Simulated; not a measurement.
# SrGaGeH: relaxation and set-up runs

Aim: relax SrGaGeH, then run the references that a scan would need.

Program: an electronic-structure code. Level of theory: DFT PBE, scalar-relativistic, plane waves, PAW. These are calculated values, not measurements.

1 further run of the same task is left out (it didn't finish).

### Step 1. The system as given

It takes space group P3m1 (No. 156, trigonal). The conventional cell has a = 4.222 Å, b = 4.222 Å, c = 4.969 Å, α = 90.00°, β = 90.00°, γ = 120.00°. Around Sr (site symmetry 3m) lie 3 H at 2.48 Å. Ga (site symmetry 3m) has 1 H at 1.72 Å as nearest neighbours. Around Ge (site symmetry 3m) lie 3 Ga at 2.51 Å. H (site symmetry 3m) has 1 Ga at 1.72 Å and 3 Sr at 2.48 Å as nearest neighbours.

As a file:

```cif
data_structure
_symmetry_space_group_name_H-M 'P 1'
_symmetry_Int_Tables_number 1
_cell_length_a 4.2221
_cell_length_b 4.2221
_cell_length_c 4.9691
_cell_angle_alpha 90.000
_cell_angle_beta 90.000
_cell_angle_gamma 120.000
_cell_volume 76.71
loop_
_atom_site_label
_atom_site_type_symbol
_atom_site_fract_x
_atom_site_fract_y
_atom_site_fract_z
_atom_site_occupancy
Sr1 Sr 0.00000 0.00000 0.00000 1
Ga1 Ga 0.66667 0.33333 0.55850 1
Ge1 Ge 0.33333 0.66667 0.44020 1
H1 H 0.66667 0.33333 0.90560 1
```

The structure comes from the Crystallography Open Database.

### Step 2. Quick check of gap, pressure and forces

File input.yaml:

```yaml
crystal:
  lattice:
    - [4.2221017938, 0.0, 0.0]
    - [-2.1110508969, 3.6564474108, 0.0]
    - [0.0, 0.0, 4.9691]
  atoms:
    - { symbol: Sr, position: [0.0, 0.0, 0.0] }
    - { symbol: Ga, position: [0.6666666667, 0.3333333333, 0.5585] }
    - { symbol: Ge, position: [0.3333333333, 0.6666666667, 0.4402] }
    - { symbol: H, position: [0.6666666667, 0.3333333333, 0.9056] }
basis:
  ecutwfc: 520.0
kpoints:
  mp_grid: { grid: [6, 6, 4] }
hamiltonian:
  xc: pbe
scf:
  occupations: { method: gaussian, width: 0.1 }
output:
  forces: true
  stress: true
  eigenvalues: true
```

Launch:

```sh
$ dft run input.yaml --threads 1 --pin off --max-ram 2048MiB --backend cpu --events-out ev --progress --plain --runs-dir out
```

The log of the run, shortened:

```text
Warning: RAYON_NUM_THREADS=1 ignored (pool sized by the plan → 1); use --threads N
[...]
Pseudopotentials: kind: paw
Pseudopotential: Sr, paw, valence charge 10, recommended cutoff 420 eV (normal), Sr.paw
Pseudopotential: Ga, paw, valence charge 13, recommended cutoff 420 eV (normal), Ga.paw
Pseudopotential: Ge, paw, valence charge 14, recommended cutoff 420 eV (normal), Ge.paw
Pseudopotential: H, paw, valence charge 1, recommended cutoff 420 eV (normal), H.paw
Functional definition: PBE
[...]
Crystal: 4 atoms, lattice volume = 76.712 Å³
Basis set: ecut = 520 eV, 2053 PW (Γ), exchange–correlation on 64×64×80 points (8 copies of the dense FFT grid, shifted against one another)
[...]
SCF converged after 7 iterations
Free energy (F): -11640.004366 eV
[...]
E sigma→0 (E₀):  -11640.004365 eV
Entropy (-TS):   -0.000001 eV (-0.000 meV/atom)
Fermi energy:    8.959487 eV
[...]
--- Forces (eV/Å), atoms counted from 1 ---
  atom   1  Sr     0.00000000    -0.00000000     0.03334546
  atom   2  Ga     0.00000000     0.00000000    -0.10678821
  atom   3  Ge     0.00000000    -0.00000000    -0.10065538
  atom   4  H      0.00000000    -0.00000000     0.17410289
[...]
--- Stress (GPa, compression-positive) ---
        1.416424       0.000000       0.000000
        0.000000       1.416424       0.000000
        0.000000       0.000000       1.176164
  P = ⅓ Tr σ = 1.3363 GPa (13.363 kbar)
--- Band table (eV; the first three rows and the last of 24) ---
[... band rows left out ...]
[...]
```

It took 12 s on 1 thread of Intel Xeon at 2.50GHz (Skylake/Cascade Lake), shared host; peak memory 0.38 GiB.

The probe gives pressure 1.3 GPa, largest force 0.17 eV/Å, gap on this mesh 0.51 eV. The gap decides the next run's mesh: 12×12×8 points and a smearing of 0.02 eV.

(Part 1 of 3 ends here.)
